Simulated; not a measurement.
# YP: what changed settings do

The reference input for the program (plane-wave DFT with PAW):

```yaml
crystal:
  lattice:
    - [0.0, 2.831, 2.831]
    - [2.831, 0.0, 2.831]
    - [2.831, 2.831, 0.0]
  atoms:
    - { symbol: "Y", position: [0.5, 0.5, 0.5] }
    - { symbol: P, position: [0.0, 0.0, 0.0] }
basis:
  ecutwfc: 420
kpoints:
  mp_grid: { grid: [8, 8, 8] }
hamiltonian:
  xc: pbe
scf:
  occupations: { method: gaussian, width: 0.1 }
output:
  forces: true
  stress: true
  eigenvalues: true
```

Command:

```bash
dft run input.yaml --threads 1 --pin off --max-ram 1331MiB --backend cpu --events-out ev --progress --plain --runs-dir out
```

The run converges in 6 SCF iterations on 29 irreducible k-points: pressure 0.33 GPa, no gap.

Settings here are deliberately varied, not converged. Each trial's input is given as a difference from the reference's; energies are extrapolated to zero smearing where there is one, and pressure is positive in compression.

Trial 1:

```diff
 scf:
+  max_iter: 61
+magnetization:
+  spin_polarized: true
+  per_species: { Gd: 2.0 }
```

The run converges in 6 SCF iterations on 29 irreducible k-points: the reference's energy to 0.01 meV per atom, pressure 0.33 GPa, no gap, cell moment 0.00 μB. It warns that no starting moments were given.

Trial 2:

```diff
 kpoints:
-  mp_grid: { grid: [8, 8, 8] }
+  mp_grid: { kspacing: 1.4 }
```

The run converges in 6 SCF iterations on 3 irreducible k-points: energy 496 meV per atom above the reference, pressure -0.55 GPa, no gap.

Trial 3 (origin moved):

```diff
 crystal:
   atoms:
-    - { symbol: "Y", position: [0.5, 0.5, 0.5] }
-    - { symbol: P, position: [0.0, 0.0, 0.0] }
+    - { symbol: "Y", position: [1.34, 0.845, 1.415] }
+    - { symbol: P, position: [0.84, 0.345, 0.915] }
 basis:
+  ecutrho_ratio: 6
 kpoints:
-  mp_grid: { grid: [8, 8, 8] }
+  mp_grid: { kspacing: 0.93 }
 scf:
+  convergence: { dr2_threshold: "1e-7 eV" }
```

The run converges in 6 SCF iterations on 4 irreducible k-points: energy 115 meV per atom above the reference, pressure 0.63 GPa, no gap. It warns that the SCF threshold is loose for the stress.

Trial 4:

```diff
 scf:
-  occupations: { method: gaussian, width: 0.1 }
+  occupations: { method: fermi_dirac, width: "100 K" }
```

The run converges in 6 SCF iterations on 29 irreducible k-points: energy 0.23 meV per atom above the reference, pressure 0.30 GPa, no gap.

Trial 5:

```diff
 basis:
-  ecutwfc: 420
+  ecutwfc: 350
 hamiltonian:
-  xc: pbe
+  xc: r2scan
 scf:
+  convergence: { dr2_threshold: "1e-7 eV" }
```

The run converges in 6 SCF iterations on 29 irreducible k-points: pressure 1.03 GPa, no gap. It warns that the cutoff lies under the recommended one, 500 eV for these potentials; that the SCF threshold is loose for the stress.

Trial 6:

```diff
 basis:
-  ecutwfc: 420
+  ecutwfc: "30 Ry"
+  xc_grid: 2
 scf:
-  occupations: { method: gaussian, width: 0.1 }
+  occupations: { method: tetrahedron_uncorrected }
```

The run converges in 6 SCF iterations on 29 irreducible k-points: energy 5.34 meV per atom above the reference, pressure 0.59 GPa, no gap. It warns that the printed bands weren't solved further after the SCF; that the cutoff lies under the recommended one, 420 eV for these potentials.

Trial 7 (atoms moved):

```diff
 crystal:
   atoms:
-    - { symbol: "Y", position: [0.5, 0.5, 0.5] }
-    - { symbol: P, position: [0.0, 0.0, 0.0] }
+    - { symbol: "Y", position: [0.5140412253, 0.4575205913, 0.5425527936] }
+    - { symbol: P, position: [-0.0022961966, -0.0210106715, 0.0034252603] }
```

The run converges in 6 SCF iterations on 260 irreducible k-points: energy 33.9 meV per atom above the reference, pressure 1.24 GPa, largest force 0.846 eV/Å, no gap.

Trial 8:

```diff
-basis:
-  ecutwfc: 420
+basis: {}
 hamiltonian:
-  xc: pbe
+  xc: pw92
+  dispersion: d4
```

The run converges in 6 SCF iterations on 29 irreducible k-points: pressure -7.25 GPa, no gap. It warns that the dispersion damping is borrowed from another functional.

Trial 9:

```diff
-basis:
-  ecutwfc: 420
+basis: {}
 kpoints:
-  mp_grid: { grid: [8, 8, 8] }
+  mp_grid: { grid: [2, 2, 2] }
 scf:
-  occupations: { method: gaussian, width: 0.1 }
+  occupations: { method: tetrahedron_uncorrected }
 output:
+  populations: true
+relax:
+  adjacent_minimum: "off"
+  f_tol: 0.01
+  max_steps: 30
```

The relaxation ends after 1 step and 6 SCF iterations, 0.00 meV per atom in free energy under its start, at 22.69 Å³/atom: energy 785 meV per atom above the reference, pressure 4.89 GPa, no gap. It warns that the printed bands weren't solved further after the SCF; that forces under tetrahedra are unreliable; that the SCF threshold is loose for the stress.

Trial 10 (one atom moved):

```diff
 crystal:
   atoms:
-    - { symbol: P, position: [0.0, 0.0, 0.0] }
+    - { symbol: P, position: [0.0088308018, -0.0088308018, 0.0088308018] }
 basis:
+  ecutrho_ratio: 6
```

The run converges in 6 SCF iterations on 59 irreducible k-points: energy 3.25 meV per atom above the reference, pressure 0.43 GPa, largest force 0.255 eV/Å, no gap.

Cost: 11 timed runs behind this (inputs of 2 atoms) needed 1.2 to 24 s of wall time each (median 2.4 s), on one thread (processor not recorded). For example: PBE relaxation, 1.3 s; PBE single point (8 runs), 1.2 to 24 s each; r2SCAN single point, 3.7 s. Each time covers all that its run computed. The program was a development build.
